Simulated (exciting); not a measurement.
# CsI (Pm-3m) in exciting: equation of state

Aim: energy against volume of CsI in PBE, for its equilibrium volume and stiffness.

All numbers are computed with exciting (release sodium); they aren't measurements. Logs are shortened: lines on timing, memory, paths and dates and some standing lists are left out, and cuts for length are marked.

**1. The crystal as given**

The structure is cubic, space group Pm-3m (No. 221). Conventional cell: a = 4.567 Å, b = 4.567 Å, c = 4.567 Å, α = 90.00°, β = 90.00°, γ = 90.00°. Cs (site symmetry m-3m) has 8 I at 3.95 Å as nearest neighbours. Around I (site symmetry m-3m) lie 8 Cs at 3.95 Å.

**2. Equation of state, PBE, 44.76 Å³/atom (volume scaled by 0.94)**

File input.xml:

```xml
<input>
  <title>CsI</title>
  <structure speciespath="./" tshift="false">
    <crystal scale="1">
      <basevect>8.453644243422 0.000000000000 0.000000000000</basevect>
      <basevect>0.000000000000 8.453644243422 0.000000000000</basevect>
      <basevect>0.000000000000 0.000000000000 8.453644243422</basevect>
    </crystal>
    <species speciesfile="Cs.xml" rmt="2.3">
      <atom coord="0.000000000000 0.000000000000 0.000000000000"/>
    </species>
    <species speciesfile="I.xml" rmt="2.3">
      <atom coord="0.500000000000 0.500000000000 0.500000000000"/>
    </species>
  </structure>
  <groundstate do="fromscratch" ngridk="6 6 6" rgkmax="9" gmaxvr="14" lmaxapw="10" lmaxmat="10" lmaxvr="8" xctype="GGA_PBE" stype="Fermi Dirac" swidth="0.00183747" nempty="10" ValenceRelativity="iora*" epsengy="1e-05" epspot="1e-05" maxscl="60" outputlevel="normal"/>
</input>
```

Potentials or basis: all-electron LAPW+lo, shipped species files, valence relativity iora*.

Started as:

```bash
$ OMP_NUM_THREADS=1 exciting_smp
```

INFO.OUT:

```text
================================================================================
EXCITING SODIUM started
[... 10 lines left out ...]

 Lattice vectors (cartesian) :
      8.4536442434      0.0000000000      0.0000000000
      0.0000000000      8.4536442434      0.0000000000
      0.0000000000      0.0000000000      8.4536442434

 Reciprocal lattice vectors (cartesian) :
      0.7432516825      0.0000000000      0.0000000000
      0.0000000000      0.7432516825      0.0000000000
      0.0000000000      0.0000000000      0.7432516825

 Unit cell volume                           :     604.1320859821
 Brillouin zone volume                      :       0.4105893714

 Species :    1 (Cs)
     parameters loaded from                 :    Cs.xml
     name                                   :    caesium
     nuclear charge                         :     -55.00000000
     electronic charge                      :      55.00000000
     atomic mass                            :  242271.81440000
     muffin-tin radius                      :       2.30000000
     # of radial points in muffin-tin       :     450

     atomic positions (lattice) :
       1 :   0.00000000  0.00000000  0.00000000

 Species :    2 (I)
     parameters loaded from                 :    I.xml
     name                                   :    iodine
     nuclear charge                         :     -53.00000000
     electronic charge                      :      53.00000000
     atomic mass                            :  231332.69700000
     muffin-tin radius                      :       2.30000000
     # of radial points in muffin-tin       :     400

     atomic positions (lattice) :
       1 :   0.50000000  0.50000000  0.50000000

 Total number of atoms per unit cell        :       2

 Spin treatment                             :    spin-unpolarised

 Number of Bravais lattice symmetries       :      48
 Number of crystal symmetries               :      48

 k-point grid                               :       6    6    6
 Total number of k-points                   :      20
 k-point set is reduced with crystal symmetries

 R^MT_min * |G+k|_max (rgkmax)              :       9.00000000
 Species with R^MT_min                      :       1 (Cs)
 Maximum |G+k| for APW functions            :       3.91304348
 Maximum |G| for potential and density      :      14.00000000

 G-vector grid sizes                        :      40    40    40
 Total number of G-vectors                  :   28017

 Maximum angular momentum used for
     APW functions                          :      10
     computing H and O matrix elements      :      10
     potential and density                  :       8
     inner part of muffin-tin               :       2

 Total nuclear charge                       :    -108.00000000
 Total electronic charge                    :     108.00000000
 Total core charge                          :      72.00000000
 Total valence charge                       :      36.00000000

 Number of empty states                     :      10
 Total number of valence states             :      29

 Maximum Hamiltonian size                   :     656
 Maximum number of plane-waves              :     627
 Total number of local-orbitals             :      29

 Exchange-correlation type                  :      20
[... 23 lines left out ...]
+ SCF iteration number :    1                                                  +
++++++++++++++++++++++++++++++++++++++++++++++++++++++++++++++++++++++++++++++++
 Total energy                               :    -14910.93128001
 _______________________________________________________________
 Fermi energy                               :         0.16634816
 Kinetic energy                             :     15840.34728143
 Coulomb energy                             :    -30376.78712401
 Exchange energy                            :      -368.64784484
 Correlation energy                         :        -5.84359259

 DOS at Fermi energy (states/Ha/cell)       :         0.00000000

 Electron charges :
     core                                   :        72.00000000
     core leakage                           :         0.00152620
     valence                                :        36.00000000
     interstitial                           :         6.26562839
     charge in muffin-tin spheres :
                  atom     1    Cs          :        51.64405107
                  atom     2     I          :        50.09032054
     total charge in muffin-tins            :       101.73437161
     total charge                           :       108.00000000

 Estimated fundamental gap                  :         0.16278016
        valence-band maximum at   10      0.5000  0.5000  0.0000
     conduction-band minimum at    1      0.0000  0.0000  0.0000

++++++++++++++++++++++++++++++++++++++++++++++++++++++++++++++++++++++++++++++++
+ SCF iteration number :    2                                                  +
++++++++++++++++++++++++++++++++++++++++++++++++++++++++++++++++++++++++++++++++
 Total energy                               :    -14910.14351020
 _______________________________________________________________
 Fermi energy                               :         0.17255834
 Kinetic energy                             :     15840.78172184
 Coulomb energy                             :    -30376.44974032
 Exchange energy                            :      -368.63182704
 Correlation energy                         :        -5.84366468

 DOS at Fermi energy (states/Ha/cell)       :         0.00000000

 Electron charges :
     core                                   :        72.00000000
     core leakage                           :         0.00153015
     valence                                :        36.00000000
     interstitial                           :         6.29027416
     charge in muffin-tin spheres :
                  atom     1    Cs          :        51.67235440
                  atom     2     I          :        50.03737144
     total charge in muffin-tins            :       101.70972584
     total charge                           :       108.00000000

 Estimated fundamental gap                  :         0.15597912
        valence-band maximum at   10      0.5000  0.5000  0.0000
     conduction-band minimum at    1      0.0000  0.0000  0.0000

 RMS change in effective potential (target) :  0.242131E-01  ( 0.100000E-04)
 Absolute change in total energy   (target) :  0.787770      ( 0.100000E-04)
 Charge distance                   (target) :  0.112272E-02  ( 0.100000E-04)

++++++++++++++++++++++++++++++++++++++++++++++++++++++++++++++++++++++++++++++++
+ SCF iteration number :    3                                                  +
++++++++++++++++++++++++++++++++++++++++++++++++++++++++++++++++++++++++++++++++
 Total energy                               :    -14909.77014111
 _______________________________________________________________
 Fermi energy                               :         0.17645638
 Kinetic energy                             :     15840.94810520
 Coulomb energy                             :    -30376.25013336
 Exchange energy                            :      -368.62438033
 Correlation energy                         :        -5.84373262
[... 419 lines left out ...]
 Electron charges :
     core                                   :        72.00000000
     core leakage                           :         0.00152378
     valence                                :        36.00000000
     interstitial                           :         6.31035751
     charge in muffin-tin spheres :
                  atom     1    Cs          :        51.70646671
                  atom     2     I          :        49.98317578
     total charge in muffin-tins            :       101.68964249
     total charge                           :       108.00000000

 Estimated fundamental gap                  :         0.15086221
        valence-band maximum at   10      0.5000  0.5000  0.0000
     conduction-band minimum at    1      0.0000  0.0000  0.0000

 RMS change in effective potential (target) :  0.191927E-09  ( 0.100000E-04)
 Absolute change in total energy   (target) :  0.175651E-06  ( 0.100000E-04)
 Charge distance                   (target) :  0.226807E-09  ( 0.100000E-04)

++++++++++++++++++++++++++++++++++++++++++++++++++++++++++++++++++++++++++++++++
+ SCF iteration number :   17                                                  +
++++++++++++++++++++++++++++++++++++++++++++++++++++++++++++++++++++++++++++++++
 Total energy                               :    -14909.46378841
 _______________________________________________________________
 Fermi energy                               :         0.18260414
 Kinetic energy                             :     15840.94057535
 Coulomb energy                             :    -30375.93817635
 Exchange energy                            :      -368.62238266
 Correlation energy                         :        -5.84380476

 DOS at Fermi energy (states/Ha/cell)       :         0.00000000

 Electron charges :
     core                                   :        72.00000000
     core leakage                           :         0.00152378
     valence                                :        36.00000000
     interstitial                           :         6.31035751
     charge in muffin-tin spheres :
                  atom     1    Cs          :        51.70646671
                  atom     2     I          :        49.98317578
     total charge in muffin-tins            :       101.68964249
     total charge                           :       108.00000000

 Estimated fundamental gap                  :         0.15086221
        valence-band maximum at   10      0.5000  0.5000  0.0000
     conduction-band minimum at    1      0.0000  0.0000  0.0000

 RMS change in effective potential (target) :  0.283942E-09  ( 0.100000E-04)
 Absolute change in total energy   (target) :  0.800301E-07  ( 0.100000E-04)
 Charge distance                   (target) :  0.441133E-10  ( 0.100000E-04)

++++++++++++++++++++++++++++++++++++++++++++++++++++++++++++++++++++++++++++++++
| Convergency criteria checked for the last 2 iterations                       +
| Convergence targets achieved. Performing final SCF iteration                 +
++++++++++++++++++++++++++++++++++++++++++++++++++++++++++++++++++++++++++++++++
 Total energy                               :    -14909.46378844
 _______________________________________________________________
 Fermi energy                               :         0.18260414
 Kinetic energy                             :     15840.94057535
 Coulomb energy                             :    -30375.93817636
 Exchange energy                            :      -368.62238266
 Correlation energy                         :        -5.84380476

 DOS at Fermi energy (states/Ha/cell)       :         0.00000000

 Electron charges :
     core                                   :        72.00000000
     core leakage                           :         0.00152378
     valence                                :        36.00000000
     interstitial                           :         6.31035751
     charge in muffin-tin spheres :
                  atom     1    Cs          :        51.70646671
                  atom     2     I          :        49.98317578
     total charge in muffin-tins            :       101.68964249
     total charge                           :       108.00000000

 Estimated fundamental gap                  :         0.15086221
        valence-band maximum at   10      0.5000  0.5000  0.0000
     conduction-band minimum at    1      0.0000  0.0000  0.0000

++++++++++++++++++++++++++++++++++++++++++++++++++++++++++++++++++++++++++++++++
[... 12 lines left out ...]
| EXCITING SODIUM stopped                                                      =
================================================================================
```

It took 5.7 min on 1 thread of Arm Neoverse N1, shared host; peak memory 0.17 GiB.

Results:

```yaml
Free_energy: -405707.1779 eV
Band_gap_on_the_k_mesh: 4.11 eV, indirect (least direct gap 4.18 eV)
All_electrons_inside_the_program's_atomic_spheres: Cs 51.71; I 49.98 (radii Cs 2.3, I 2.3 bohr)
```

Caveat: spin-orbit coupling is left out, which moves the levels of the heavy elements.

**3. Equation of state, PBE, 45.71 Å³/atom (volume scaled by 0.96)**

input.xml: that of step 2 with these lines changed.

```diff
@@ -4,5 +4,5 @@
     <crystal scale="1">
-      <basevect>8.453644243422 0.000000000000 0.000000000000</basevect>
-      <basevect>0.000000000000 8.453644243422 0.000000000000</basevect>
-      <basevect>0.000000000000 0.000000000000 8.453644243422</basevect>
+      <basevect>8.513178910733 0.000000000000 0.000000000000</basevect>
+      <basevect>0.000000000000 8.513178910733 0.000000000000</basevect>
+      <basevect>0.000000000000 0.000000000000 8.513178910733</basevect>
     </crystal>
```

Potentials or basis: all-electron LAPW+lo, shipped species files, valence relativity iora*.

Started as:

```bash
$ OMP_NUM_THREADS=1 exciting_smp
```

It took 5.2 min on 1 thread of Arm Neoverse N1, shared host; peak memory 0.17 GiB.

It converged, with:

```yaml
Free_energy: -405707.1945 eV
Band_gap_on_the_k_mesh: 4.04 eV, indirect (least direct gap 4.12 eV)
All_electrons_inside_the_program's_atomic_spheres: Cs 51.71; I 49.98 (radii Cs 2.3, I 2.3 bohr)
```

Caveat: spin-orbit coupling is left out, which moves the levels of the heavy elements.

**4. Equation of state, PBE, 46.67 Å³/atom (volume scaled by 0.98)**

input.xml: that of step 3 with these lines changed.

```diff
@@ -4,5 +4,5 @@
     <crystal scale="1">
-      <basevect>8.513178910733 0.000000000000 0.000000000000</basevect>
-      <basevect>0.000000000000 8.513178910733 0.000000000000</basevect>
-      <basevect>0.000000000000 0.000000000000 8.513178910733</basevect>
+      <basevect>8.571892344834 0.000000000000 0.000000000000</basevect>
+      <basevect>0.000000000000 8.571892344834 0.000000000000</basevect>
+      <basevect>0.000000000000 0.000000000000 8.571892344834</basevect>
     </crystal>
```

Started as:

```bash
$ OMP_NUM_THREADS=1 exciting_smp
```

Wall time 5.7 min (1 thread of Arm Neoverse N1, shared host); peak memory 0.17 GiB.

Results (log left out):

```
Free energy                                       : -405707.2074 eV
Band gap on the k mesh                            : 3.97 eV, indirect (least direct gap 4.05 eV)
All electrons inside the program's atomic spheres : Cs 51.70; I 49.98 (radii Cs 2.3, I 2.3 bohr)
```

Caveat: spin-orbit coupling is left out, which moves the levels of the heavy elements.

**5. Equation of state, PBE, 47.62 Å³/atom**

input.xml: that of step 4 with these lines changed.

```diff
@@ -4,5 +4,5 @@
     <crystal scale="1">
-      <basevect>8.571892344834 0.000000000000 0.000000000000</basevect>
-      <basevect>0.000000000000 8.571892344834 0.000000000000</basevect>
-      <basevect>0.000000000000 0.000000000000 8.571892344834</basevect>
+      <basevect>8.629812293329 0.000000000000 0.000000000000</basevect>
+      <basevect>0.000000000000 8.629812293329 0.000000000000</basevect>
+      <basevect>0.000000000000 0.000000000000 8.629812293329</basevect>
     </crystal>
```

Started as:

```bash
$ OMP_NUM_THREADS=1 exciting_smp
```

Wall time 6 min (1 thread of Arm Neoverse N1, shared host); peak memory 0.17 GiB.

The run converged. Its results:

| Item | Value |
| --- | --- |
| Free energy | -405707.2153 eV |
| Band gap on the k mesh | 3.90 eV, indirect (least direct gap 3.99 eV) |
| All electrons inside the program's atomic spheres | Cs 51.70; I 49.97 (radii Cs 2.3, I 2.3 bohr) |

Caveat: spin-orbit coupling is left out, which moves the levels of the heavy elements.

**6. Equation of state, PBE, 48.57 Å³/atom (volume scaled by 1.02)**

input.xml: that of step 5 with these lines changed.

```diff
@@ -4,5 +4,5 @@
     <crystal scale="1">
-      <basevect>8.629812293329 0.000000000000 0.000000000000</basevect>
-      <basevect>0.000000000000 8.629812293329 0.000000000000</basevect>
-      <basevect>0.000000000000 0.000000000000 8.629812293329</basevect>
+      <basevect>8.686965033614 0.000000000000 0.000000000000</basevect>
+      <basevect>0.000000000000 8.686965033614 0.000000000000</basevect>
+      <basevect>0.000000000000 0.000000000000 8.686965033614</basevect>
     </crystal>
```

Potentials or basis: all-electron LAPW+lo, shipped species files, valence relativity iora*.

Started as:

```bash
$ OMP_NUM_THREADS=1 exciting_smp
```

Run time: 5.9 min. Hardware: 1 thread of Arm Neoverse N1, shared host; peak memory 0.17 GiB.

The run converged. Its results:

| Quantity | Value |
| --- | --- |
| Free energy | -405707.2219 eV |
| Band gap on the k mesh | 3.84 eV, indirect (least direct gap 3.93 eV) |
| All electrons inside the program's atomic spheres | Cs 51.70; I 49.97 (radii Cs 2.3, I 2.3 bohr) |

Caveat: spin-orbit coupling is left out, which moves the levels of the heavy elements.

**7. Equation of state, PBE, 49.52 Å³/atom (volume scaled by 1.04)**

input.xml: that of step 6 with these lines changed.

```diff
@@ -4,5 +4,5 @@
     <crystal scale="1">
-      <basevect>8.686965033614 0.000000000000 0.000000000000</basevect>
-      <basevect>0.000000000000 8.686965033614 0.000000000000</basevect>
-      <basevect>0.000000000000 0.000000000000 8.686965033614</basevect>
+      <basevect>8.743375478140 0.000000000000 0.000000000000</basevect>
+      <basevect>0.000000000000 8.743375478140 0.000000000000</basevect>
+      <basevect>0.000000000000 0.000000000000 8.743375478140</basevect>
     </crystal>
```

Started as:

```bash
$ OMP_NUM_THREADS=1 exciting_smp
```

Wall time 6.5 min (1 thread of Arm Neoverse N1, shared host); peak memory 0.18 GiB.

Results (log left out):

* Free energy: -405707.2250 eV
* Band gap on the k mesh: 3.78 eV, indirect (least direct gap 3.87 eV)
* All electrons inside the program's atomic spheres: Cs 51.70; I 49.97 (radii Cs 2.3, I 2.3 bohr)

Caveat: spin-orbit coupling is left out, which moves the levels of the heavy elements.

**8. Equation of state, PBE, 50.48 Å³/atom (volume scaled by 1.06)**

input.xml: that of step 7 with these lines changed.

```diff
@@ -4,5 +4,5 @@
     <crystal scale="1">
-      <basevect>8.743375478140 0.000000000000 0.000000000000</basevect>
-      <basevect>0.000000000000 8.743375478140 0.000000000000</basevect>
-      <basevect>0.000000000000 0.000000000000 8.743375478140</basevect>
+      <basevect>8.799067269459 0.000000000000 0.000000000000</basevect>
+      <basevect>0.000000000000 8.799067269459 0.000000000000</basevect>
+      <basevect>0.000000000000 0.000000000000 8.799067269459</basevect>
     </crystal>
```

Started as:

```bash
$ OMP_NUM_THREADS=1 exciting_smp
```

It took 5.9 min on 1 thread of Arm Neoverse N1, shared host; peak memory 0.18 GiB.

Results (log left out):

```
Free energy                                       : -405707.2261 eV
Band gap on the k mesh                            : 3.72 eV, indirect (least direct gap 3.81 eV)
All electrons inside the program's atomic spheres : Cs 51.70; I 49.97 (radii Cs 2.3, I 2.3 bohr)
```

Caveat: spin-orbit coupling is left out, which moves the levels of the heavy elements.

**9. Equation of state, PBE**

Potentials or basis: all-electron LAPW+lo, shipped species files, valence relativity iora*.

This step only gathers the single runs of the series.

What came out:

| Quantity | Value |
| --- | --- |
| Equilibrium volume | outside the volumes run |

Energy against volume, from the lowest point:
```csv
volume (Å³/atom),energy (meV/atom)
44.762,24.13
45.714,15.81
46.666,9.38
47.619,5.43
48.571,2.12
49.523,0.56
50.476,0.00
```

Caveat: the minimum lies near or beyond the end of the volumes run.
